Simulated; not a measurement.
**Osmium, hcp under r²SCAN: how the cold (Marzari-Vanderbilt) smearing moves the result**

Aim: find which cold (Marzari-Vanderbilt) smearing width is enough for energy and pressure. The geometry was relaxed under r²SCAN beforehand and stays fixed; 7 values are run, from 0.01 to 1.0 eV. Wanted are the values from which on the energy stays within 10 and 1 meV/atom, and the pressure within 0.5 GPa, of the narrowest run. Within the series other settings stay, but some runs also write fields, which adds to their time. Spin polarisation is left out.

Program: an electronic-structure code. Level of theory: DFT r²SCAN, plane waves with PAW, scalar-relativistic. These are calculated values, not measurements.

**1. The structure to begin with**

It takes space group P6_3/mmc (No. 194, hexagonal). The conventional cell has a = 2.739 Å, b = 2.739 Å, c = 4.314 Å, α = 90.00°, β = 90.00°, γ = 120.00°. Around Os (site symmetry -6m2) lie 12 Os at 2.67 to 2.74 Å.

Structure file:

```
Os
1.0
     2.73938    0.00000    0.00000
    -1.36969    2.37237    0.00000
     0.00000    0.00000    4.31382
Os
2
Direct
  0.33333 0.66667 0.25000
  0.66667 0.33333 0.75000
```

**2. Run at 0.01 eV**

The run at 0.01 eV.

File input.yaml:

```yaml
crystal:
  lattice:
    - [2.7393806551, 0.0, 0.0]
    - [-1.3696903275, 2.3723732379, 0.0]
    - [0.0, 0.0, 4.3138178725]
  atoms:
    - { symbol: Os, position: [0.3333333333, 0.6666666667, 0.25] }
    - { symbol: Os, position: [0.6666666667, 0.3333333333, 0.75] }
hamiltonian:
  xc: r2scan
  pseudopotentials:
    kind: paw
    paw:
      Os: "pseudopotentials/Os.paw"
basis:
  ecutwfc: 500
  fft_grid_basis: typed
kpoints:
  mp_grid: { grid: [13, 13, 7], shift: [0, 0, 0] }
magnetization:
  spin_polarized: false
scf:
  occupations: { method: cold, width: 0.01 }
  lower_state_search: "off"
output:
  stress: true
```

On the command line:

```
$ dft run input.yaml --threads 2 --pin off --max-ram 5120MiB --backend cpu --events-out ev --progress --plain --runs-dir out
```

**3. Run at 0.03 eV**

The run at 0.03 eV.

input.yaml: that of step 2 with these lines changed.

```diff
@@ -22,3 +22,3 @@
 scf:
-  occupations: { method: cold, width: 0.01 }
+  occupations: { method: cold, width: 0.03 }
   lower_state_search: "off"
@@ -26 +26,5 @@
   stress: true
+  write_density: true
+  write_potential: true
+  elf: true
+  volumetric_format: npy
```

**4. Run at 0.1 eV**

The run at 0.1 eV.

input.yaml: that of step 3 with these lines changed.

```diff
@@ -22,3 +22,3 @@
 scf:
-  occupations: { method: cold, width: 0.03 }
+  occupations: { method: cold, width: 0.1 }
   lower_state_search: "off"
@@ -26,5 +26 @@
   stress: true
-  write_density: true
-  write_potential: true
-  elf: true
-  volumetric_format: npy
```

**5. Run at 0.2 eV**

The run at 0.2 eV.

input.yaml: that of step 4 with these lines changed.

```diff
@@ -22,3 +22,3 @@
 scf:
-  occupations: { method: cold, width: 0.1 }
+  occupations: { method: cold, width: 0.2 }
   lower_state_search: "off"
```

**6. Run at 0.3 eV**

The run at 0.3 eV.

input.yaml: that of step 5 with these lines changed.

```diff
@@ -22,3 +22,3 @@
 scf:
-  occupations: { method: cold, width: 0.2 }
+  occupations: { method: cold, width: 0.3 }
   lower_state_search: "off"
```

**7. Run at 0.6 eV**

The run at 0.6 eV.

input.yaml: that of step 6 with these lines changed.

```diff
@@ -22,3 +22,3 @@
 scf:
-  occupations: { method: cold, width: 0.3 }
+  occupations: { method: cold, width: 0.6 }
   lower_state_search: "off"
```

**8. Run at 1.0 eV**

The run at 1.0 eV.

input.yaml: that of step 7 with these lines changed.

```diff
@@ -22,3 +22,3 @@
 scf:
-  occupations: { method: cold, width: 0.6 }
+  occupations: { method: cold, width: 1.0 }
   lower_state_search: "off"
```

(Steps that only read results are left out.)

Q: Predict the outcome of this session.

The runs gave:

| quantity | value |
| --- | --- |
| E(σ → 0) stays within 10 meV/atom of 0.01 eV | up to 1.0 eV |
| E(σ → 0) stays within 1 meV/atom | up to 0.3 eV |
| pressure stays within 0.5 GPa | up to 0.6 eV |
| pressure at 0.01 eV | -0.26 GPa |
| energy of a separate run on a finer mesh (22×22×12) | -1.1 meV/atom from 0.01 eV |

**Reading.** At 1.0 eV the energy differs by -8.4 meV/atom and the pressure by -0.5 GPa. Over the range F shifts by +15.9 meV/atom, while E(σ → 0) shifts by -8.4. This scheme cancels the term in the square of the width, so F moves little up to 0.2 eV. The mesh (13×13×7) is fixed, so the narrowest widths carry a k-point error of their own. The yardstick itself is unsettled by 1.1 meV/atom against the finer mesh, so the thresholds above hold only within this series, and wider smearing, which averages over more states, can land nearer the fine-mesh value than the narrowest does.

**Sources of the measured values.**

Rietveld refinement of room-temperature powder X-ray diffraction gives a = 2.7332 ± 0.0001 Å and c = 4.3182 ± 0.0001 Å for osmium metal present as a minor phase in a CsOs₂O₆ sample [2]. Zero-point motion and thermal expansion make these lengths larger than those of a static lattice, together by roughly 0.2%.

The E₂g optical phonon at the zone centre lies at 164.9 ± 0.1 cm⁻¹ at room temperature. This is the zero-pressure limit of a quadratic fit to Raman data from a high-purity single crystal in a diamond anvil cell, excited at 514 nm; some runs at 647 nm gave the same frequencies within uncertainty [1]. The initial pressure slope is 0.73 ± 0.05 cm⁻¹/GPa, with a quadratic term of −0.008 cm⁻¹/GPa² [1]. With a bulk modulus of 400 GPa taken from earlier work, the slope yields a mode Grüneisen parameter of 1.77 ± 0.12, significantly above an estimate from a previous experiment up to 4 GPa [1].

An Os L₃-edge EXAFS fit to a metal foil, with twelve neighbours in one shell, gives an Os–Os distance of 2.69 Å [3]. It merges the two slightly different neighbour distances of the hcp lattice, so the lattice constants are the sharper test.

Sources

[1] "Raman scattering in osmium under pressure" (2005, arXiv:cond-mat/0503272)
[2] "Specific Heat of the beta-Pyrochlore Oxide Superconductors CsOs2O6 and RbOs2O6" (2005, arXiv:cond-mat/0501736)
[3] "Non-trivial Topological Surface States Regulation of 1T-OsCoTe$_2$ Enables Selective C-C Coupling for Highly Efficient Photochemical CO$_2$ Reduction Toward C$_{2+}$ hydrocarbons" (2024, arXiv:2408.11369)

Cost: 8 timed runs behind this (inputs of 2 atoms) took 2.4 to 9.8 s of wall time each (median 2.5 s), on 2 threads of Arm Neoverse V2. The hosts were shared, and the program was a development build.
